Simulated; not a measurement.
A 3-atom cell of WN₂ started from a crystallographic database, relaxed with r2SCAN+rVV10, was run under altered settings. All numbers are computed, without spin polarisation but where a row says otherwise.

```
CELL_PARAMETERS angstrom
1.50215 0.86727 4.73870
-1.50215 0.86727 4.73870
0.00000 -1.73453 4.73870
ATOMIC_POSITIONS crystal
W 0.00000 0.00000 0.00000
N 0.26109 0.26109 0.26109
N 0.73891 0.73891 0.73891
```

The base run's other keys:
```yaml
kpoints:
  mp_grid: { grid: [4, 4, 4] }
hamiltonian:
  xc: hse06
scf:
  occupations: { method: fixed }
  n_extra_bands: 4
```

It takes 22 iterations with 693 plane waves at 420 eV and 13 k points, and leaves a mean stress of -1.51 GPa. The gap over this mesh is 0.937 eV. It ran on 4 threads of Arm Neoverse V2 (shared host).

Outcomes, with energy and stress as changes against the base:
```
                                 setting            outcome  ΔF (meV/atom)  Δ mean stress (GPa)  gap on the mesh (eV)  iterations  wall time
   PBE hybrid, exx coeff 0.4, unscreened          converged              –                 -4.7                 2.576          25      6.7 s
PBE hybrid, exx coeff 0.2, omega 0.3 1/Å          converged              –                 +2.0                 0.644          20      5.8 s
  PBE hybrid, exx coeff 0.05, unscreened          converged              –                 +6.6                 0.514          13        5 s
PBE hybrid, exx coeff 0.2, omega 0.1 1/Å          converged              –                 +1.3                 1.039          22      5.8 s
                      basis.ecutwfc: 250  converged, warned           +759                 -0.5                 0.933          21      4.1 s
```
A dash marks a value that wasn't obtained or can't be compared. Stress is positive in compression. The base took 6.1 s.

- PBE hybrid, exx coeff 0.4, unscreened. That is 40 % exact exchange, at all ranges, against HSE06's 25 % screened at 0.208 1/Å. The mean stress moves by -4.7 GPa and the gap on the mesh by +1.639 eV (to 2.576). Totals of different functionals aren't comparable.
- PBE hybrid, exx coeff 0.2, omega 0.3 1/Å. That is 20 % exact exchange, screened with ω = 0.3 1/Å, against HSE06's 25 % screened at 0.208 1/Å. The mean stress moves by +2.0 GPa and the gap on the mesh by -0.292 eV (to 0.644). Totals of different functionals aren't comparable.
- PBE hybrid, exx coeff 0.05, unscreened. That is 5 % exact exchange, at all ranges, against HSE06's 25 % screened at 0.208 1/Å. The mean stress moves by +6.6 GPa and the gap on the mesh by -0.423 eV (to 0.514). Totals of different functionals aren't comparable.
- basis.ecutwfc: 250. 337 plane waves in place of 693. The free energy moves by +759 meV an atom, the mean stress by -0.5 GPa and the gap on the mesh by -0.003 eV (to 0.933). The basis is too small: these are errors of the cutoff. Warned: cutoff below recommended.

Spin-orbit coupling is left out, which matters wherever the heavy atoms make up the band edges.

The program warns that its thresholds are loose for a hybrid's stress.

The meshes of the hybrids are coarse, so their gaps aren't converged to the digits shown.
